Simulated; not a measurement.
Bi2Pt, space group P-3m1, a series of slab calculations

Program: the Python package of the program (0.2.0).

Input file `bi2pt.cif`:
```cif
data_Bi2Pt
_cell_length_a 4.090594
_cell_length_b 4.090594
_cell_length_c 5.626929
_cell_angle_alpha 90.00000
_cell_angle_beta 90.00000
_cell_angle_gamma 120.00000
_symmetry_space_group_name_H-M 'P 1'
_symmetry_Int_Tables_number 1
loop_
_symmetry_equiv_pos_as_xyz
'x, y, z'
loop_
_atom_site_label
_atom_site_type_symbol
_atom_site_fract_x
_atom_site_fract_y
_atom_site_fract_z
Bi1 Bi    0.333333    0.666667    0.258323
Bi2 Bi    0.666667    0.333333    0.741677
Pt3 Pt    0.000000    0.000000    0.000000
```

At the Python prompt:
```pycon
>>> import dft as az
>>> from ase.build import surface
>>> from ase.io import read
>>> import numpy as np
>>> import pandas as pd
>>> ECUT = 450
>>> FILLING = "fermi_dirac"
>>> SIGMA = 0.1
>>> FUNCTIONAL = "PBEsol"
>>> MESH = (5, 5, 1)
>>> atoms = read("bi2pt.cif")
>>> rows = []
>>> for value in [1, 2, 3, 4]:
...     slab = surface(atoms, (0, 0, 1), value, vacuum=8.0)
...     slab.pbc = True
...     base = (
...         az.Crystal.from_ase(slab).calculation()
...         .basis(ECUT)
...         .occupations(FILLING, width=SIGMA)
...         .functional(FUNCTIONAL)
...         .kpoints(*MESH)
...         .electric_field(axis=3, dipole_correction=True)
...     )
...     rep = base.run().report
...     face = rep["work_function"]
...     rows.append((value, len(slab), rep["free_energy_ev"], face["dipole_moment_e_ang"], face.get("phi_plus_ev"), face.get("phi_minus_ev")))
...
DeckWarning: the atoms were moved onto the symmetric positions of the space group found under crystal.symmetry.tolerance 1.0e-5 (fractional; no operation is sought that the atoms, as they stand in a round, miss by more than twice it, and no atom is moved by as much as it), and the run uses the moved positions. Before a round's move an operation carried an atom to 4.09e-6 Å from where it should [...]
>>> print(pd.DataFrame(rows, columns=["layers", "atoms", "F (eV)", "dipole (e A)", "phi upper (eV)", "phi lower (eV)"]).round(4).to_string(index=False))
 layers  atoms       F (eV)  dipole (e A)  phi upper (eV)  phi lower (eV)
      1      3  -36865.4320        0.0019          4.6843          4.7076
      2      6  -73733.8913        0.0101          4.5684          4.6949
      3      9 -110602.3580        0.0090          4.5740          4.6867
      4     12 -147470.8184        0.0108          4.5813          4.7163
>>> slope, intercept = np.polyfit([row[1] for row in rows[1:]], [row[2] for row in rows[1:]], 1)
>>> area = np.linalg.norm(np.cross(slab.cell[0], slab.cell[1]))
>>> print(f"bulk {slope:.4f} eV/atom, mean surface energy {intercept / (2 * area) * 16.02177:.3f} J/m^2")
bulk -12289.4878 eV/atom, mean surface energy 1.678 J/m^2
```

Reading the output:
- Absolute energies stand on the zero of these potentials, so only differences at equal settings mean something.
- Spin is left out of this run.
- Spin-orbit coupling, which matters for elements this heavy, is left out.
- This cell is a computed structure, which may not be the phase found in nature.
- Warnings are shown shortened and without file and line.
- The slabs are thin, unrelaxed cuts of the structure as given, on a modest mesh, so the surface energy isn't converged; Miller indices refer to the cell as typed, and unlike faces give only a mean.
- The whole script took 41 s on 1 thread of Intel(R) Xeon(R) Platinum 8488C (Sapphire Rapids) (shared host), peak memory 1 GiB.
